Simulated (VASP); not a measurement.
# Ti3InC: single point with PBE

Ti3InC:

```
CELL_PARAMETERS angstrom
4.23556 0.00000 0.00000
0.00000 4.23556 0.00000
0.00000 0.00000 4.23556
ATOMIC_POSITIONS crystal
In 0.00000 0.00000 0.00000
Ti 0.00000 0.50000 0.50000
Ti 0.50000 0.00000 0.50000
Ti 0.50000 0.50000 0.00000
C 0.50000 0.50000 0.50000
```

The cell comes from a database or a generator and needn't be the stable form of this composition.

```json
{"Program": "VASP 6.6.1", "Task": "single point", "Functional": "PBE", "Potentials or basis": "VASP PAW PBE potentials, release 64 (In_d, Ti_sv, C)", "Cutoff": "520 eV", "k mesh": "6 × 6 × 6", "Occupations": "fermi-dirac, width 0.05 eV", "Spin": "no spin polarisation"}
```

- Pressure: 1.2 GPa
- Band gap on the k mesh: none (metal or under the smearing width)

Levels at points of the mesh, in eV from the Fermi level:
```
           k point  band 23  band 24  band 25  band 26  band 27  band 28  band 29  band 30  band 31  band 32
(0.00, 0.00, 0.00)    -1.46    -1.46    -1.33    -1.33    -1.33     1.39     1.39     1.39     2.00     2.00
(0.50, 0.00, 0.00)    -2.56    -1.57    -1.57    -1.05    -0.32     0.48     0.89     1.33     1.33     1.53
(0.50, 0.50, 0.00)    -2.34    -2.34    -1.62     0.20     0.20     0.30     0.30     1.16     1.21     1.79
(0.50, 0.50, 0.50)    -1.69    -1.69    -1.69     0.31     0.31     0.31     0.34     0.34     0.34     1.79
```

It took 36 s on 1 thread of AMD EPYC 9R45 (Zen 5) (shared host), peak memory 0.16 GiB.
